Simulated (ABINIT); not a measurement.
Crystal: TaN.

```xyz
2
Lattice="0.0000 2.2113 2.2113 2.2113 0.0000 2.2113 2.2113 2.2113 0.0000" Properties=species:S:1:pos:R:3 pbc="T T T"
Ta    2.2113    2.2113    2.2113
N     0.0000    0.0000    0.0000
```

The cell comes from a database or a generator and needn't be the stable form of this composition.

Base run:

| Property | Result |
| --- | --- |
| Program | ABINIT 10.8.3 (patched build) |
| Functional | LDA |
| Potentials or basis | JTH PAW PBE v2.0 |
| Cutoff | 844 eV |
| k mesh | 10 × 10 × 10 |
| Occupations | fermi-dirac, width 0.05 eV |
| Spin | no spin polarisation |

Its results: band gap on the k mesh none (metal or under the smearing width); pressure -16.8 GPa.

Q: The run is repeated on the same cell with these changes: functional from LDA to PBEsol. What comes out?

A: Band gap on the k mesh none (metal or under the smearing width); pressure -10.5 GPa.

PBEsol binds less tightly than LDA, so the same cell stands under more pressure.

Caveats: the PAW data sets were made with another functional, which shifts forces and pressure a little.

Wall time of the runs with 2 atoms in the input: PBEsol single point, 37 s; LDA single point, 45 s. They ran on one thread of Arm Neoverse V2. Launch command: `abinit run.abi > log 2>&1`. Each time covers all that its run computed. The hosts were shared, so the times are rough.
